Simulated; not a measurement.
# GaAs (Pmm2): settings compared

One crystal, GaAs, is run at these levels: PBEsol, LDA; tasks: band structure, single point, equation of state.

Program: an electronic-structure code. These are calculated values, not measurements. Logs are shortened: lines on timing, memory, paths and dates and some standing lists are left out, and cuts for length are marked.

**1. Starting point**

The structure is orthorhombic, space group Pmm2 (No. 25). Conventional cell: a = 2.675 Å, b = 5.269 Å, c = 2.822 Å, α = 90.00°, β = 90.00°, γ = 90.00°. As (site symmetry mm2) is surrounded by 4 As at 2.68 to 2.82 Å and 2 Ga at 2.82 Å. Ga (site symmetry mm2) is surrounded by 4 Ga at 2.68 to 2.82 Å and 2 As at 2.82 Å.

Measurements of this composition are mostly on another form, of space group No. 216.

**2. Band structure, PBEsol**

The input, input.yaml:

```yaml
crystal:
  lattice:
    - [2.675063, 0.0, 0.0]
    - [0.0, 5.269478, 0.0]
    - [0.0, 0.0, 2.8221]
  atoms:
    - { symbol: As, position: [0.0, 0.0, 0.000613] }
    - { symbol: Ga, position: [0.0, 0.5, 0.649387] }
kpoints:
  mp_grid: { grid: [10, 5, 9] }
  band_path:
    path:
      - [0.0, 0.0, 0.0]
      - [-0.5, 0.0, 0.0]
      - [-0.5, 0.0, -0.5]
      - [0.0, 0.0, -0.5]
      - [0.0, 0.0, 0.0]
      - [0.0, -0.5, 0.0]
      - [-0.5, -0.5, 0.0]
      - [-0.5, -0.5, -0.5]
    npoints: 6
scf:
  occupations: { method: fermi_dirac, width: 0.05 }
hamiltonian:
  xc: pbesol
  pseudopotentials: { kind: all_electron, lapw: { basis_error: 0.001 } }
output:
  forces: true
  stress: true
  eigenvalues: true
```

Potentials or basis: all-electron LAPW, scalar-relativistic.

On the command line:

```bash
> dft run input.yaml --threads 1 --pin off --max-ram 3072MiB --backend cpu --events-out ev --progress --plain --runs-dir out
```

What it wrote:

```text
Warning: RAYON_NUM_THREADS=1 ignored (pool sized by the plan → 1); use --threads N
LAPW: plane waves up to 8.246 Å⁻¹, error target 1.0e-3 eV per atom; small_component_spin mean_spin; Ga in spheres of 1.338 Å, 21 of its electrons in bands, Dirac shells []; As in spheres of 1.338 Å, 23 of its electrons in bands, Dirac shells [] (how accurate: hamiltonian.pseudopotentials.lapw.basis_error, Limitations)
Engine: dft, aarch64-unknown-linux-gnu
Pseudopotentials: kind: all_electron
Pseudopotential: As, LAPW, valence charge 23, lapw/all_electron/scalar/gaussian/As, Koelling and Harmon's equation, gaussian nucleus
Pseudopotential: Ga, LAPW, valence charge 21, lapw/all_electron/scalar/gaussian/Ga, Koelling and Harmon's equation, gaussian nucleus
Functional definition: PBEsol
  exchange = pbesol_x
  correlation = pbesol_c
Crystal: 2 atoms, lattice volume = 39.781 Å³
Basis set: ecut = 259.0512796053038 eV, 377 PW (Γ), exchange–correlation at level 2
Bands: 27, of which v1, the nominal top of the filled ones, is band 22 counted from 1 (21 counted from 0)
Symmetry: 4 space group operations
Space group: Pmm2 (ITA 25), of the structure as read, at distance tolerance 3.4e-5 Å
k-points: 90 of 450 (time reversal used)
Non-local potential: As, projectors of the file, none
Non-local potential: Ga, projectors of the file, none
Initial density: superposition of atomic densities (chi_scale 0.1, normalization cell, long waves kept (reshape's long-wave potential 0.12 eV rms))
Initial wavefunctions: plane waves of lowest kinetic energy (no species holds an atomic orbital)
Functional: x = pbesol(κ = 0.804, μ = 0.12345679012345678), c = pbesol(β = 0.046)
iter 1 solved again at ethr=9.02e-5 eV; its pass at ethr=1.00e-1 eV (dr2=3.97e-2 eV) is discarded
SCF iter   1: F=—  HF=-114340.748446 eV  |F-HF|=—  |Δ(HF+E_count)|=         —  Δρ=1.19e-2  dr2=3.98e-2  ethr=9.02e-5  ⟨swp⟩=3.0  Hψ=16236  notcnv=0
preconditioner: auto → Kerker (q_TF=auto, 2.775 Å⁻¹)  [metal: Δε(μ)=0.023 eV  Ē_g=15.719 eV  σ=0.050 eV  W_gap=0.11  n_scr=16 (ndim 8)  ℏωp=25.0 eV  f_vac=0.000  D(μ)=1.04/eV (n_scr^D=2)]
SCF iter   2: F=—  HF=-114340.719200 eV  |F-HF|=—  |Δ(HF+E_count)|=   2.92e-2  Δρ=7.55e-3  dr2=2.21e-2  ethr=9.02e-5  ⟨swp⟩=2.0  Hψ=7338  notcnv=0
SCF iter   3: F=—  HF=-114340.713846 eV  |F-HF|=—  |Δ(HF+E_count)|=   5.35e-3  Δρ=5.09e-3  dr2=9.90e-3  ethr=5.01e-5  ⟨swp⟩=2.0  Hψ=7041  notcnv=0
SCF iter   4: F=—  HF=-114340.712386 eV  |F-HF|=—  |Δ(HF+E_count)|=   1.46e-3  Δρ=2.02e-3  dr2=2.57e-3  ethr=2.25e-5  ⟨swp⟩=2.0  Hψ=7056  notcnv=0
SCF iter   5: F=—  HF=-114340.712317 eV  |F-HF|=—  |Δ(HF+E_count)|=   6.98e-5  Δρ=7.26e-4  dr2=3.06e-4  ethr=5.84e-6  ⟨swp⟩=2.0  Hψ=7046  notcnv=0
SCF iter   6: F=—  HF=-114340.712076 eV  |F-HF|=—  |Δ(HF+E_count)|=   2.40e-4  Δρ=3.52e-4  dr2=5.49e-5  ethr=6.96e-7  ⟨swp⟩=2.0  Hψ=7045  notcnv=0
iter 7 solved again at ethr=9.85e-9 eV; its pass at ethr=1.25e-7 eV (dr2=4.33e-6 eV) is discarded
SCF iter   7: F=—  HF=-114340.712081 eV  |F-HF|=—  |Δ(HF+E_count)|=   4.29e-6  Δρ=9.61e-5  dr2=4.32e-6  ethr=9.85e-9  ⟨swp⟩=2.0  Hψ=12016  notcnv=0
SCF iter   8: F=—  HF=-114340.712081 eV  |F-HF|=—  |Δ(HF+E_count)|=   5.40e-7  Δρ=1.66e-5  dr2=9.04e-8  ethr=9.81e-9  ⟨swp⟩=2.2  Hψ=7065  notcnv=0
SCF iter   9: F=-114340.712081 eV  HF=-114340.712081 eV  |F-HF|=1.72e-8  |Δ(HF+E_count)|=  2.18e-10  Δρ=3.96e-6  dr2=8.69e-9  ethr=2.05e-10  ⟨swp⟩=2.2  Hψ=7066  notcnv=0
SCF 1 converged in 9 iterations: F = -114340.712081 eV  dr2 = 8.69e-9
NSCF: frozen V_eff on 43 k-points
SCF converged after 9 iterations
Free energy (F): -114340.712081 eV
Harris-Foulkes:  -114340.712081 eV  (|F-HF|=1.72e-8)
Internal energy: -114340.704087 eV  (E = F + TS)
E sigma→0 (E₀):  -114340.708084 eV
Entropy (-TS):   -0.007994 eV (-3.997 meV/atom)
Fermi energy:    11.376869 eV
--- Per-component energies (eV) ---
  E_band       = -2041.270735
  E_kinetic    = 116737.710566
  E_xc         = -4256.236143
  E_electrostatic = -226822.178510  (all electrons and nuclei)
  E_smearing   = -0.007994  (= −TS)
  E_closure    = 0.000000  (closes the sum)
  E_atoms      = -114332.430773  (free atoms, spherical and without spin; not in F)
  Σ components = -114340.712081   (vs F -114340.712081, Δ=0.00e0)
  Basis errors (estimates in eV, not in F): energy 2.8e-4 per atom: plane waves 2.5e-4 (1.4e-4 summed), levels above the bands 1.0e-55, relativity 9.4e-9, radial functions 3.0e-5, core shells 2.0e-10; eigenvalues (radial functions only) 8.0e-6; not estimated: angular momenta, meshes, grids; target (lapw.basis_error) 1.0e-3; muffin-tin radii Ga 1.338 Å, As 1.338 Å
--- Forces (eV/Å), atoms counted from 1 ---
  atom   1  As     0.00000000     0.00000000    -0.07301563
  atom   2  Ga     0.00000000     0.00000000     0.07301883
  max |Σ_I F_I| component: 3.21e-6 eV/Å
--- Stress (GPa, compression-positive) ---
       -5.021998       0.000000       0.000000
        0.000000      -2.713080       0.000000
        0.000000       0.000000      -2.884225
  P = ⅓ Tr σ = -3.5398 GPa (-35.398 kbar)
--- Band table (eV; the first three rows and the last of 90) ---
  k-point 0: bands = ["-173.6449", "-131.9107", "-117.2221", "-117.2154", "-117.1782", "-82.8229", "-82.8209", "-82.7862", "-24.5299", "-24.4457", "-24.4380", "-24.4249", "-24.4125", "-3.6698", "-3.5538", "-3.3018", "-3.2361", "-3.1852", "-2.2997", "3.7088", "5.9205", "15.2297", "16.9899", "18.3745", "19.1802", "21.4503", "22.5500"]
  k-point 1: bands = ["-173.6449", "-131.9106", "-117.2221", "-117.2154", "-117.1782", "-82.8234", "-82.8208", "-82.7861", "-24.5254", "-24.4427", "-24.4399", "-24.4272", "-24.4124", "-3.6536", "-3.5252", "-3.3218", "-3.2347", "-3.1967", "-2.0962", "3.9141", "6.1532", "13.1300", "17.1660", "18.1435", "18.4795", "21.8398", "23.1306"]
  k-point 2: bands = ["-173.6449", "-131.9106", "-117.2224", "-117.2153", "-117.1782", "-82.8247", "-82.8207", "-82.7861", "-24.5152", "-24.4447", "-24.4340", "-24.4330", "-24.4119", "-3.6233", "-3.4473", "-3.3715", "-3.2314", "-3.2257", "-1.4946", "4.5144", "6.8330", "10.1236", "15.4207", "16.8759", "17.6594", "22.0436", "22.6376"]
  k-point 89: bands = ["-173.6448", "-131.9099", "-117.2227", "-117.2172", "-117.1780", "-82.8264", "-82.8199", "-82.7952", "-24.4893", "-24.4438", "-24.4403", "-24.4124", "-24.3923", "-3.5299", "-3.4266", "-3.4234", "-3.2810", "-3.0610", "4.0948", "7.8419", "8.6116", "9.5764", "11.4232", "12.1101", "15.0706", "16.3086", "16.3608"]
```

Wall time 51 s (1 thread of Arm Neoverse V1, shared host); peak memory 0.38 GiB.

Results:

```yaml
Free_energy: -114340.7121 eV
Pressure: -3.5 GPa
Largest_force: 0.073 eV/Å
Band_gap_along_the_path: none (metal or under the smearing width)
```

Forces on the atoms (eV/Å):
```
As   0.000  0.000 -0.073
Ga   0.000  0.000  0.073
```

Levels at the corners of the path, in eV from the Fermi level:
```csv
point,band 20,band 21,band 22,band 23,band 24,band 25
Γ,-7.67,-5.46,3.85,5.61,7.00,7.80
X,-6.04,-3.06,-2.35,-1.62,3.53,6.31
S,-3.53,-3.36,0.13,0.74,1.39,1.73
Y,-6.70,-3.11,-2.11,-2.00,1.20,7.60
Γ,-7.67,-5.46,3.85,5.61,7.00,7.80
Z,-9.57,-0.56,0.71,3.99,5.79,8.60
U,-5.63,-5.31,-2.92,2.82,4.46,6.43
R,-3.42,-3.03,-1.47,0.08,0.23,3.46
```

**3. Single point, LDA, 18.70 Å³/atom (volume scaled by 0.94)**

The input, input.yaml:

```yaml
crystal:
  lattice:
    - [2.6204545547, 0.0, 0.0]
    - [0.0, 5.161907449, 0.0]
    - [0.0, 0.0, 2.7644899574]
  atoms:
    - { symbol: As, position: [0.0, 0.0, 0.000613] }
    - { symbol: Ga, position: [0.0, 0.5, 0.649387] }
kpoints:
  mp_grid: { grid: [10, 5, 9] }
scf:
  occupations: { method: fermi_dirac, width: 0.05 }
hamiltonian:
  xc: lda
  pseudopotentials: { kind: all_electron, lapw: { basis_error: 0.001 } }
output:
  forces: true
  stress: true
  eigenvalues: true
```

Potentials or basis: all-electron LAPW, scalar-relativistic.

On the command line:

```bash
> dft run input.yaml --threads 1 --pin off --max-ram 3072MiB --backend cpu --events-out ev --progress --plain --runs-dir out
```

It took 45 s on 1 thread of Arm Neoverse V1, shared host; peak memory 0.37 GiB.

It converged, with:

```
Free energy            : -114265.3438 eV
Pressure               : -1.5 GPa
Largest force          : 0.074 eV/Å
Band gap on the k mesh : none (metal or under the smearing width)
```

**4. Single point, LDA, 19.09 Å³/atom (volume scaled by 0.96)**

Edit input.yaml of step 3 so:

```diff
@@ -2,5 +2,5 @@
   lattice:
-    - [2.6204545547, 0.0, 0.0]
-    - [0.0, 5.161907449, 0.0]
-    - [0.0, 0.0, 2.7644899574]
+    - [2.6389090681, 0.0, 0.0]
+    - [0.0, 5.1982601076, 0.0]
+    - [0.0, 0.0, 2.783958838]
   atoms:
```

On the command line:

```bash
> dft run input.yaml --threads 1 --pin off --max-ram 3072MiB --backend cpu --events-out ev --progress --plain --runs-dir out
```

Wall time 46 s (1 thread of Arm Neoverse V1, shared host); peak memory 0.37 GiB.

It converged, with:

```
Free energy            : -114265.3330 eV
Pressure               : -2.9 GPa
Largest force          : 0.083 eV/Å
Band gap on the k mesh : none (metal or under the smearing width)
```

**5. Single point, LDA, 19.49 Å³/atom (volume scaled by 0.98)**

Edit input.yaml of step 4 so:

```diff
@@ -2,5 +2,5 @@
   lattice:
-    - [2.6389090681, 0.0, 0.0]
-    - [0.0, 5.1982601076, 0.0]
-    - [0.0, 0.0, 2.783958838]
+    - [2.6571090161, 0.0, 0.0]
+    - [0.0, 5.2341113102, 0.0]
+    - [0.0, 0.0, 2.8031591608]
   atoms:
```

On the command line:

```bash
> dft run input.yaml --threads 1 --pin off --max-ram 3072MiB --backend cpu --events-out ev --progress --plain --runs-dir out
```

It took 47 s on 1 thread of Arm Neoverse V1, shared host; peak memory 0.37 GiB.

The run converged. Its results:

```yaml
Free_energy: -114265.3156 eV
Pressure: -4.1 GPa
Largest_force: 0.091 eV/Å
Band_gap_on_the_k_mesh: none (metal or under the smearing width)
```

**6. Single point, LDA, 19.89 Å³/atom**

Edit input.yaml of step 5 so:

```diff
@@ -2,5 +2,5 @@
   lattice:
-    - [2.6571090161, 0.0, 0.0]
-    - [0.0, 5.2341113102, 0.0]
-    - [0.0, 0.0, 2.8031591608]
+    - [2.675063, 0.0, 0.0]
+    - [0.0, 5.269478, 0.0]
+    - [0.0, 0.0, 2.8221]
   atoms:
```

Potentials or basis: all-electron LAPW, scalar-relativistic.

On the command line:

```bash
> dft run input.yaml --threads 1 --pin off --max-ram 3072MiB --backend cpu --events-out ev --progress --plain --runs-dir out
```

It took 46 s on 1 thread of Arm Neoverse V1, shared host; peak memory 0.37 GiB.

The run converged. Its results:

- Free energy: -114265.2924 eV
- Pressure: -5.2 GPa
- Largest force: 0.098 eV/Å
- Band gap on the k mesh: none (metal or under the smearing width)

**7. Single point, LDA, 20.29 Å³/atom (volume scaled by 1.02)**

Edit input.yaml of step 6 so:

```diff
@@ -2,5 +2,5 @@
   lattice:
-    - [2.675063, 0.0, 0.0]
-    - [0.0, 5.269478, 0.0]
-    - [0.0, 0.0, 2.8221]
+    - [2.6927791653, 0.0, 0.0]
+    - [0.0, 5.3043762223, 0.0]
+    - [0.0, 0.0, 2.8407899486]
   atoms:
```

On the command line:

```bash
> dft run input.yaml --threads 1 --pin off --max-ram 3072MiB --backend cpu --events-out ev --progress --plain --runs-dir out
```

It took 46 s on 1 thread of Arm Neoverse V1, shared host; peak memory 0.37 GiB.

It converged, with:

* Free energy: -114265.2640 eV
* Pressure: -6.2 GPa
* Largest force: 0.104 eV/Å
* Band gap on the k mesh: none (metal or under the smearing width)

**8. Single point, LDA, 20.69 Å³/atom (volume scaled by 1.04)**

Edit input.yaml of step 7 so:

```diff
@@ -2,5 +2,5 @@
   lattice:
-    - [2.6927791653, 0.0, 0.0]
-    - [0.0, 5.3043762223, 0.0]
-    - [0.0, 0.0, 2.8407899486]
+    - [2.7102652343, 0.0, 0.0]
+    - [0.0, 5.3388211889, 0.0]
+    - [0.0, 0.0, 2.8592371535]
   atoms:
```

On the command line:

```bash
> dft run input.yaml --threads 1 --pin off --max-ram 3072MiB --backend cpu --events-out ev --progress --plain --runs-dir out
```

It took 46 s on 1 thread of Arm Neoverse V1, shared host; peak memory 0.37 GiB.

Results (log left out):

```yaml
Free_energy: -114265.2310 eV
Pressure: -7.1 GPa
Largest_force: 0.110 eV/Å
Band_gap_on_the_k_mesh: none (metal or under the smearing width)
```

**9. Single point, LDA, 21.08 Å³/atom (volume scaled by 1.06)**

Edit input.yaml of step 8 so:

```diff
@@ -2,5 +2,5 @@
   lattice:
-    - [2.7102652343, 0.0, 0.0]
-    - [0.0, 5.3388211889, 0.0]
-    - [0.0, 0.0, 2.8592371535]
+    - [2.7275285356, 0.0, 0.0]
+    - [0.0, 5.3728273363, 0.0]
+    - [0.0, 0.0, 2.8774493462]
   atoms:
```

Potentials or basis: all-electron LAPW, scalar-relativistic.

On the command line:

```bash
> dft run input.yaml --threads 1 --pin off --max-ram 3072MiB --backend cpu --events-out ev --progress --plain --runs-dir out
```

It took 44 s on 1 thread of Arm Neoverse V1, shared host; peak memory 0.37 GiB.

Results (log left out):

```
Free energy            : -114265.1940 eV
Pressure               : -7.8 GPa
Largest force          : 0.115 eV/Å
Band gap on the k mesh : none (metal or under the smearing width)
```

**10. Equation of state, LDA**

Potentials or basis: all-electron LAPW, scalar-relativistic.

This step only gathers the single runs of the series.

What came out:

```
Equilibrium volume                        : 18.32 Å³/atom (rough: see the caveat)
Bulk modulus at fixed shape and positions : 76 GPa (rough)
```

Energy against volume, from the lowest point:
| volume (Å³/atom) | energy (meV/atom) |
| --- | --- |
| 18.697 | 0.00 |
| 19.095 | 5.42 |
| 19.493 | 14.10 |
| 19.890 | 25.70 |
| 20.288 | 39.89 |
| 20.686 | 56.37 |
| 21.084 | 74.89 |

Caveat: the minimum lies near or beyond the end of the volumes run; the cell was scaled at fixed shape and fractional positions, which overstates the stiffness of a crystal with free parameters, most of all of layers and chains.
